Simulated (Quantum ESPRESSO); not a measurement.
**In2Pt (Damiaoite) under changes of volume**

One of the cells (21.479 Å³/atom); the others are scaled copies at fixed shape and fractional positions:

```
Pt In
1.0
     0.00000    3.18200    3.18200
     3.18200    0.00000    3.18200
     3.18200    3.18200    0.00000
Pt In
1 2
Direct
  0.00000 0.00000 0.00000
  0.75000 0.75000 0.75000
  0.25000 0.25000 0.25000
```

```yaml
Program: Quantum ESPRESSO 7.5
Functional: PBE
Potentials_or_basis: SSSP 1.3 efficiency PBE
Cutoff: 748 eV
Density_cutoff: 5987 eV
k_mesh: 7 × 7 × 7
Occupations: fermi-dirac, width 0.05 eV
Spin: no spin polarisation
```

```csv
volume (Å³/atom),energy over the lowest point (meV/atom),pressure (GPa)
20.190,99.06,14.3
20.620,64.61,11.1
21.049,?,?
21.479,19.70,5.6
21.908,7.49,3.3
22.338,1.16,1.2
22.767,0.00,-0.6
```

What does the run at 21.049 Å³/atom give?

Energy over the lowest point 38.46 meV/atom; pressure 8.1 GPa.

Worked out: A Birch-Murnaghan fit of order 3 (a polynomial in V^(-2/3)) to the other rows has its minimum at 22.65 Å³/atom with B0 = V·E''(V) = 94 GPa and B' = 5.0. It gives 38.49 meV/atom at 21.049 Å³/atom, against the run's 38.46, and -dE/dV = 8.3 GPa, against 8.1.

Energies are extrapolated to zero smearing.

Timing: 7 timed runs behind this (PBE single point; inputs of 3 atoms) took 39 to 56 s of wall time each (median 51 s), on one thread of Arm Neoverse V2. Launch command: `OMP_NUM_THREADS=1 pw.x -in pw.in > pw.out`. The hosts were shared, so the times are rough.
